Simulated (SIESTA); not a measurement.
## PrP under changes of volume

One of the cells (25.920 Å³/atom); the others are scaled copies at fixed shape and fractional positions:

```xyz
2
Lattice="0.0000 2.9595 2.9595 2.9595 0.0000 2.9595 2.9595 2.9595 0.0000" Properties=species:S:1:pos:R:3 pbc="T T T"
Pr    2.9595    2.9595    2.9595
P     0.0000    0.0000    0.0000
```

| Item | Value |
| --- | --- |
| Program | SIESTA 5.4.2 |
| Functional | PBE |
| Potentials or basis | PseudoDojo 0.4 standard NC with 3+ lanthanide files (PBE files) |
| Basis | DZP (energy shift 0.002 Ry; radii capped at 9.5 bohr) |
| Grid cutoff | 800 Ry |
| Energy shift | 0.002 Ry |
| k mesh | 8 × 8 × 8 |
| Occupations | fermi-dirac, width 0.05 eV |
| Spin | collinear spin, ferromagnetic start |
| Starting moments | [2.0, 0.0] μB |

```tsv
volume (Å³/atom)	energy over the lowest point (meV/atom)	pressure (GPa)
23.887	65.55	9.2
24.396	?	?
24.904	21.05	4.9
25.920	1.69	1.3
26.429	0.00	-0.2
26.937	3.01	-1.6
```

Task: What does the run at 24.396 Å³/atom give?

Result: Energy over the lowest point 39.87 meV/atom; pressure 7.0 GPa.

Worked out: A Birch-Murnaghan fit of order 3 (a polynomial in V^(-2/3)) to the other rows has its minimum at 26.35 Å³/atom with B0 = V·E''(V) = 78 GPa and B' = 4.0. It gives 39.82 meV/atom at 24.396 Å³/atom, against the run's 39.87, and -dE/dV = 7.0 GPa, against 7.0.

Energies are extrapolated to zero smearing.

Caveats: the magnetic or orbital state may not be the lowest; the basis of atomic orbitals isn't converged, which shifts pressures, moduli and gaps.

Timing: 6 timed runs behind this (PBE single point; inputs of 2 atoms) took 96 s to 2.1 min of wall time each (median 1.9 min), on one thread of AMD EPYC 9R14 (Zen 4). Launch command of the longest: `siesta < PrP.fdf > PrP.out 2>&1`. The hosts were shared with other jobs.
